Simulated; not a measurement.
Set up this calculation, as the native input.

```
Task                : single point
Functional          : PBE
Potentials or basis : built-in PAW
Cutoff              : 420 eV (not typed: the program's choice for these potentials)
k mesh              : 10 × 10 × 10
Occupations         : gaussian, width 0.029 eV
Spin                : no spin polarisation
```

TaC:

```xyz
2
Lattice="0.0000 2.2230 2.2230 2.2230 0.0000 2.2230 2.2230 2.2230 0.0000" Properties=species:S:1:pos:R:3 pbc="T T T"
Ta    0.0000    0.0000    0.0000
C     2.2230    2.2230    2.2230
```

These files were run (other wordings do the same):

input.yaml

```yaml
crystal:
  lattice:
    - [0.0, 2.223, 2.223]
    - [2.223, 0.0, 2.223]
    - [2.223, 2.223, 0.0]
  atoms:
    - { symbol: Ta, position: [0.0, 0.0, 0.0] }
    - { symbol: C, position: [0.5, 0.5, 0.5] }
hamiltonian:
  xc: pbe
  pseudopotentials: { kind: paw }
kpoints:
  mp_grid: { grid: [10, 10, 10] }
scf:
  occupations: { method: gaussian, width: 0.029 }
output:
  forces: true
  stress: true
  eigenvalues: true
```

Potentials or basis: built-in PAW.

Command:

```sh
$ dft run input.yaml --threads 2 --pin off --max-ram 5632MiB --backend cpu --events-out ev --progress --plain --runs-dir out
```

Results of the run:

| Property | Result |
| --- | --- |
| Pressure | 6.6 GPa |
| Band gap on the k mesh | none (metal or under the smearing width) |

Caveat: the pressure holds a Pulay correction of +0.3 GPa for the finite cutoff.

Wall time 0.56 s on 2 threads of Arm Neoverse V2, on a shared host, peak memory 0.27 GiB.
